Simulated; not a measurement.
**A run on Ta2Si that went wrong**

Someone meant to compute Ta2Si with PBE, plane waves and PAW and wrote this input.

```yaml
crystal:
  lattice:
    - [-3.0877629443, 3.0877629443, 2.5236412193]
    - [3.0877629443, -3.0877629443, 2.5236412193]
    - [3.0877629443, 3.0877629443, -2.5236412193]
  atoms:
    - { symbol: Ta, position: [0.66359321, 0.83640679, 0.5] }
    - { symbol: Ta, position: [0.83640679, 0.33640679, 0.17281358] }
    - { symbol: Ta, position: [0.33640679, 0.16359321, 0.5] }
    - { symbol: Ta, position: [0.16359321, 0.66359321, 0.82718642] }
    - { symbol: Si, position: [0.25, 0.25, 0.0] }
    - { symbol: Si, position: [0.75, 0.75, 0.0] }
basis:
  ecutwfc: 420
kpoints:
  mp_grid: { grid: [10, 10, 10] }
hamiltonian:
  xc: pbe
scf:
  occupations: { method: fixed }
output:
  forces: true
  stress: true
  eigenvalues: true
```

Command:

```bash
dft run input.yaml --threads 1 --pin off --max-ram 2560MiB --backend cpu --events-out ev --progress --plain --runs-dir out
```

From the log (HF is the Harris–Foulkes energy, dr2 the density residual in eV):

```text
Pseudopotential: Ta, paw, valence charge 13, recommended cutoff 420 eV (normal)
Pseudopotential: Si, paw, valence charge 4, recommended cutoff 420 eV (normal)
Crystal: 6 atoms, lattice volume = 96.244 Å³
Basis set: ecut = 420 eV, 1945 PW (Γ), exchange–correlation on 72×72×72 points (8 copies of the dense FFT grid, shifted against one another)
Bands: 36, of which v1, the nominal top of the filled ones, is band 30 counted from 1 (29 counted from 0)
Symmetry: 16 space group operations
Space group: I4/mcm (ITA 140), of the structure as read, at distance tolerance 4.6e-5 Å
k-points: 102 of 1000
Initial density: superposition of atomic densities, corrected by the library's trained network
SCF iter   1: HF=-41003.930071 eV  Δρ=3.48e-3  dr2=9.00e-3
SCF iter   2: HF=-41003.928841 eV  Δρ=2.02e-3  dr2=3.32e-3
SCF iter   3: HF=-41003.928399 eV  Δρ=2.56e-4  dr2=9.93e-5
SCF iter   4: HF=-41003.928382 eV  Δρ=1.14e-4  dr2=1.57e-5
SCF iter   5: F=-41003.928380 eV  HF=-41003.928380 eV  Δρ=1.13e-5  dr2=8.34e-8
SCF iter   6: F=-41003.928380 eV  HF=-41003.928380 eV  Δρ=2.71e-6  dr2=1.23e-8
SCF 1 converged in 6 iterations: F = -41003.928380 eV  dr2 = 1.23e-8
SCF converged after 6 iterations
Free energy (F): -41003.928380 eV
E sigma→0 (E₀):  -41003.928380 eV
Fermi energy:    17.963003 eV
--- Forces (eV/Å), atoms counted from 1 ---
  atom   1  Ta     0.01240847    -0.01240847     0.00000000
  atom   2  Ta     0.01240847     0.01240847     0.00000000
  atom   3  Ta    -0.01240847     0.01240847    -0.00000000
  atom   4  Ta    -0.01240847    -0.01240847     0.00000000
  atom   5  Si     0.00000000     0.00000000     0.00000000
  atom   6  Si     0.00000000     0.00000000     0.00000000
--- Stress (GPa, compression-positive) ---
        1.842697       0.000000      -0.000000
        0.000000       1.842697      -0.000000
        0.000000       0.000000       4.498013
  P = ⅓ Tr σ = 2.7278 GPa (27.278 kbar)
```

Task: The run finished without an error. What is wrong all the same?

Result: The fault is fixed occupations on a metal. Bands cross the Fermi level, so no fixed count of filled bands holds at every k-point. The cure is a smearing.

Fix:

```diff
 scf:
-  occupations: { method: fixed }
+  occupations: { method: gaussian, width: 0.1 }
```

Result of the mended run: a pressure of 2.79 GPa, a largest force of 0.073 eV/Å, no gap. The faulty run's energy lay 8.93 meV per atom higher. The faulty run also carried warnings: band overlap at count; metallic iterate.

The mended run took 19 s on 1 thread of Intel(R) Xeon(R) Processor @ 2.70GHz (shared host), peak memory 0.54 GiB.